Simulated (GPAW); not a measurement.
Runs of GPAW 26.7.0 on Se. It takes space group P3_121 (No. 152, trigonal). The conventional cell has a = 4.366 Å, b = 4.366 Å, c = 4.954 Å, α = 90.00°, β = 90.00°, γ = 120.00°. Around Se (site symmetry 2) lie 2 Se at 2.37 Å. 

```tsv
task	level	potentials or basis	cell	k mesh	smearing	eigensolver	optimizer	fmax	max steps	convergence	gap on the mesh (eV)	pressure (GPa)	relaxed volume (Å³/atom)	largest force (eV/Å)
relaxation of cell and atoms	revTPSS+D3(BJ)	GPAW PAW data sets (gpaw-data 1.2.1), pw	relaxed	5 × 5 × 4	fermi-dirac 0.05 eV	davidson	BFGS	0.05 eV/Å	40	-	0.96	0.0	23.20	0.01
single point	PBEsol	PAW data sets generated in the run's folder for this functional, pw	as given	7 × 7 × 6	gaussian 0.1 eV	-	-	-	-	-	1.14	(b)	-	0.31
relaxation of cell and atoms	PBEsol+D3(BJ)	PAW data sets generated in the run's folder for this functional, pw	relaxed	7 × 7 × 6	fermi-dirac 0.05 eV	-	BFGS	0.01 eV/Å	60	density=1e-05 forces=0.0001	(a)	0.0	(c)	-
relaxation of cell and atoms	PBEsol+D4	PAW data sets generated in the run's folder for this functional, pw	relaxed to -1 GPa	7 × 7 × 6	fermi-dirac 0.05 eV	-	FIRE	0.02 eV/Å	100	density=1e-05 forces=0.0001	0.87	-0.9	-	0.01
relaxation of cell and atoms	BLYP+D3(BJ)	PAW data sets generated in the run's folder for this functional, pw	relaxed to -2 GPa	7 × 7 × 6	fermi-dirac 0.05 eV	davidson	FIRE	0.02 eV/Å	60	density=1e-05 forces=0.0001	0.92	-2.0	-	-
relaxation of cell and atoms	BLYP+D4	PAW data sets generated in the run's folder for this functional, pw	relaxed	7 × 7 × 6	fermi-dirac 0.05 eV	davidson	LBFGS	0.02 eV/Å	100	density=1e-05 forces=0.0001	0.91	0.0	25.14	0.01
```

Alike in all rows: no spin polarisation; cutoff (eV) 600.

Question: Estimate the missing entries.

Answer: (a) 0.79; (b) 0.2; (c) 22.32.

Caveats: an odd mesh through Γ misses points on the zone boundary, where band edges often lie; the real-space grid changes only in steps as the cell moves (some runs); the PAW data sets were made with another functional, which shifts forces and pressure a little (some runs); the volume moved by -15 % from the deposited cell, more than functionals usually miss (some runs); the volume moved by over 15 % at a fixed basis, so the end points are rough (some runs); the volume moved by -18 % from the deposited cell, more than functionals usually miss (some runs).

A k mesh can miss the band edges, and the runs leave out spin-orbit coupling on Se.

Runs at the PBE level aren't shown here.

Wall-clock times with 3 atoms in the input: PBEsol single point, 49 s; PBEsol+D3(BJ) cell relaxation, 7.8 min; BLYP+D4 cell relaxation, 10 min; BLYP+D3(BJ) cell relaxation, 19 min; PBEsol+D4 cell relaxation, 22 min; revTPSS+D3(BJ) cell relaxation, 35 min. They ran on one thread of Arm Neoverse N1 or Arm Neoverse V2. Each time covers all that its run computed. The hosts were shared, so the times are rough.
